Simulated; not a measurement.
Crystal: In2Pt (Damiaoite).

```xyz
3
Lattice="0.0000 3.1820 3.1820 3.1820 0.0000 3.1820 3.1820 3.1820 0.0000" Properties=species:S:1:pos:R:3 pbc="T T T"
Pt    0.0000    0.0000    0.0000
In    4.7730    4.7730    4.7730
In    1.5910    1.5910    1.5910
```

- Program: an electronic-structure code
- Task: relaxation of cell and atoms
- Functional: PBE
- Potentials or basis: built-in PAW
- Cutoff: 420 eV (not typed: the program's choice for these potentials)
- k mesh: 7 × 7 × 7
- Occupations: fermi-dirac, width 0.05 eV
- Spin: no spin polarisation

At the start: volume 21.48 Å³/atom.

Problem. Where does the relaxation end?

Solution. It ends after 5 steps and the volume is 22.64 Å³/atom (+5.4 %); space group Fm-3m (No. 225, to 0.05 Å).

Step by step:
| step | energy change (eV) | largest force (eV/Å) | volume (Å³) |
| --- | --- | --- | --- |
| 1 | 0.0000 | 0.0000 | 64.44 |
| 2 | -0.0535 | 0.0000 | 68.59 |
| 3 | -0.0556 | 0.0000 | 67.99 |
| 4 | -0.0556 | 0.0000 | 67.91 |
| 5 | -0.0571 | 0.0000 | 67.91 |

Final structure:
```
Pt In
1.0
     0.00000    3.23824    3.23824
     3.23824    0.00000    3.23824
     3.23824    3.23824    0.00000
Pt In
1 2
Direct
  0.00000 0.00000 0.00000
  0.75000 0.75000 0.75000
  0.25000 0.25000 0.25000
```

Caveat: the plane-wave basis is chosen anew once the cell has moved, so the energies of steps on either side of that aren't comparable.

Timing: a run of the PBE cell relaxation behind this (3 atoms in its input) took 8.9 s of wall time on one thread of Intel Xeon at 2.3 GHz, with a peak memory of 0.4 GiB. Launch command: `dft run input.yaml --threads 1 --pin off --max-ram 3584MiB --backend cpu --events-out ev --progress --plain --runs-dir out`. The host was shared with other jobs. The program was a development build.
